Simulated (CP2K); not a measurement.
Runs of CP2K 2026.2 on SiC (Moissanite 3C). It takes space group F-43m (No. 216, cubic). Conventional cell: a = 4.358 Å, b = 4.358 Å, c = 4.358 Å, α = 90.00°, β = 90.00°, γ = 90.00°. Si (site symmetry -43m) is surrounded by 4 C at 1.89 Å. C (site symmetry -43m) is surrounded by 4 Si at 1.89 Å. 

| task | level | potentials or basis | smearing | NGRIDS | points a segment of the path (NPOINTS) | bands added on the path | gap on the mesh (eV) | pressure (GPa) |
| --- | --- | --- | --- | --- | --- | --- | --- | --- |
| band structure | LDA | GTH_POTENTIALS Si GTH-PADE-q4, C GTH-PADE-q4; TZVP-MOLOPT-PBE-GTH basis | fermi-dirac 0.05 eV | 5 | 10 | 2 | 1.52 | (a) |
| single point | PBE | POTENTIAL_UZH Si GTH-PBE-q4, C GTH-PBE-q4; TZVP-MOLOPT-PBE-GTH basis | gaussian 0.011 eV | 4 | - | - | 1.55 | 2.7 |
| band structure | PBEsol | POTENTIAL_UZH Si GTH-PBE-q4, C GTH-PBE-q4; TZVP-MOLOPT-PBE-GTH basis | fermi-dirac 0.05 eV | 5 | 6 | 2 | 1.41 | 1.7 |
| band structure | PBE | POTENTIAL_UZH Si GTH-PBE-q4, C GTH-PBE-q4; TZVP-MOLOPT-PBE-GTH basis | fermi-dirac 0.05 eV | 5 | 8 | 6 | 1.55 | 2.7 |

Alike in all rows: no spin polarisation; cell as given; k mesh 10 × 10 × 10.

Fill in the values left out.

(a) -5.4.

Caveats: the basis of atomic orbitals isn't converged, which shifts pressures, moduli and gaps; the potentials were made for another functional, which shifts forces and pressure (some runs).

A k mesh can miss the band edges.

Wall time of the runs with 2 atoms in the input: PBE band structure, 47 s; LDA band structure, 48 s; PBE single point, 51 s; PBEsol band structure, 75 s. They ran on one thread of Arm Neoverse V2. Launch command of the longest: `OMP_NUM_THREADS=1 cp2k.psmp -i sic_bands.inp -o sic_bands.out`. The times give a sense of scale, and aren't a controlled comparison. The hosts were shared with other jobs.
